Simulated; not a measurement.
**GeSe: projected density of states with BLYP+D3(BJ)**

Crystal: GeSe.

```
Se Ge
1.0
     0.00000    2.80845    2.80845
     2.80845    0.00000    2.80845
     2.80845    2.80845    0.00000
Se Ge
1 1
Direct
  0.50000 0.50000 0.50000
  0.00000 0.00000 0.00000
```

Measurements of this composition are mostly on another form, of space group No. 62.

| Item | Value |
| --- | --- |
| Program | unnamed code |
| Task | projected density of states |
| Functional | BLYP |
| Dispersion | D3(BJ) |
| Potentials or basis | PseudoDojo standard |
| Cutoff | 1170 eV |
| Density cutoff | 4680 eV |
| k mesh | 8 × 8 × 8 |
| Occupations | fermi-dirac, width 0.05 eV |
| Spin | non-collinear spin, ferromagnetic start, spin-orbit coupling |
| Starting moments | [[0.289, 0.289, 0.289], [0.0, 0.0, 0.0]] μB |
| Driver | chain |

| Item | Value |
| --- | --- |
| Pressure | 0.6 GPa |
| Band gap on the k mesh | 0.05 eV, direct |
| Net moment | 0.00 μB per cell |
| Absolute moment | 0.00 μB per cell |

Levels at points of the mesh, in eV from the valence-band top:
```tsv
k point	band 27	band 28	band 29	band 30	band 31	band 32	band 33	band 34
(0.00, 0.00, 0.00)	-2.28	-2.28	-2.28	-2.28	3.63	3.63	4.04	4.04
(0.00, 0.00, -0.50)	-2.00	-2.00	0.00	0.00	0.05	0.05	0.50	0.50
(0.00, -0.50, -0.50)	-4.31	-4.31	-4.10	-4.10	3.15	3.15	5.23	5.23
(-0.50, -0.50, -0.50)	-2.00	-2.00	0.00	0.00	0.05	0.05	0.50	0.50
```

States per cell in windows of 1 eV (zero at the valence-band top; states under -8 eV left out):
| from (eV) | total | Se 4p j=1.5 | Ge 4p j=1.5 | Se 4p j=0.5 | Ge 4p j=0.5 | Ge 4s j=0.5 | Se 4s j=0.5 |
| --- | --- | --- | --- | --- | --- | --- | --- |
| -8.0 | 0.32 | 0.04 | 0.00 | 0.02 | 0.00 | 0.20 | 0.05 |
| -7.0 | 0.10 | 0.02 | 0.01 | 0.01 | 0.00 | 0.04 | 0.02 |
| -6.0 | 0.52 | 0.17 | 0.15 | 0.11 | 0.07 | 0.02 | 0.00 |
| -5.0 | 1.10 | 0.40 | 0.25 | 0.26 | 0.14 | 0.03 | 0.01 |
| -4.0 | 1.50 | 0.61 | 0.28 | 0.36 | 0.16 | 0.05 | 0.02 |
| -3.0 | 1.49 | 0.74 | 0.20 | 0.34 | 0.10 | 0.08 | 0.02 |
| -2.0 | 1.06 | 0.46 | 0.13 | 0.18 | 0.06 | 0.19 | 0.02 |
| -1.0 | 0.31 | 0.13 | 0.03 | 0.04 | 0.02 | 0.07 | 0.01 |
| 0.0 | 0.45 | 0.02 | 0.20 | 0.01 | 0.15 | 0.01 | 0.05 |
| 1.0 | 1.36 | 0.13 | 0.67 | 0.07 | 0.35 | 0.02 | 0.08 |
| 2.0 | 1.03 | 0.17 | 0.45 | 0.09 | 0.22 | 0.03 | 0.04 |
| 3.0 | 1.33 | 0.24 | 0.50 | 0.11 | 0.21 | 0.02 | 0.02 |
| 4.0 | 1.27 | 0.26 | 0.43 | 0.12 | 0.20 | 0.01 | 0.01 |
| 5.0 | 0.56 | 0.13 | 0.19 | 0.05 | 0.08 | 0.00 | 0.00 |
| 6.0 | 0.00 | 0.00 | 0.00 | 0.00 | 0.00 | 0.00 | 0.00 |
| 7.0 | 0.00 | 0.00 | 0.00 | 0.00 | 0.00 | 0.00 | 0.00 |

Moments on the atoms (μB; x, y, z):
```
Se  0.00 0.00 0.00
Ge  0.00 0.00 0.00
```

It took 2.6 min on 2 threads of Arm Neoverse V2, on a shared host, peak memory 1.5 GiB.

Caveat: the potentials were made for another functional, which shifts forces and pressure; the starting moments weren't kept; the thresholds are loose for stress. A k mesh can miss the band edges.
